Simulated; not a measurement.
NaScO2, a database entry at a rescaled volume

```yaml
crystal:
  lattice:
    - [3.17779, 0.00000, 0.00000]
    - [-1.58890, 2.75205, 0.00000]
    - [0.00000, -1.83470, 5.44353]
  atoms:
    - { symbol: Na, position: [0.50000, 0.00000, 0.50000] }
    - { symbol: Sc, position: [0.00000, 0.00000, 0.00000] }
    - { symbol: O, position: [0.26200, 0.52400, 0.78600] }
    - { symbol: O, position: [0.73800, 0.47600, 0.21400] }
```

Level: PBE, no spin polarisation; 420 eV; 10×10×10 Γ-centred mesh; fermi-dirac occupations (width 0.1 eV); the program, fixed geometry.

Problem. Is there a gap, and of what kind?

Solution. The gap is 3.75 eV, indirect (the least direct gap found is 4.41 eV).

Problem. Which orbitals make up the band edges?

Solution. Within 0.7 eV of the edges, the states project mainly on O p (96 %) below the gap and on Sc d (84 %) and O p (12 %) above it.

Problem. Is it stable against the elements?

Solution. -2.83 eV an atom against the elements' usual phases (free molecules for gases, crystals otherwise, with no correction for O₂ or N₂), so it is bound against them; other compounds may still compete. Relaxing would lower it.

Problem. What does the stress say?

Solution. The pressure is -2.1 GPa (compression positive), so with the atoms held at these fractions the cell would first shrink; the forces are large, so a full relaxation may end otherwise. The principal stresses -3.0, -1.7, -1.7 GPa differ, so its shape would change too.

Problem. Where is the largest force?

Solution. The largest is on O3 (and as large on other atoms): 0.90 eV/Å, components (0.00, 0.00, 0.90). It makes 58° with the line to a nearest neighbour, Sc2 at 2.17 Å.

Problem. How is the charge shared?

Solution. Bader charges in e: Na +0.85, Sc +1.97, O -1.41. In the mean Sc gives up most and O takes most.

Problem. Describe some of the short contacts.

Solution. Sc–O at 2.17 Å: least valence density 0.43 e/Å³ and ELF 0.15 there. Na–O at 2.41 Å: least valence density 0.12 e/Å³ and ELF 0.03 there, a closed-shell (ionic or weak) contact. Both are smooth PAW fields, read partly inside the augmentation spheres.

Origin: a database entry at a rescaled volume.

The run behind this (4 atoms in its input) needed 22 s of wall time on one thread (processor not recorded). The program was a development build.
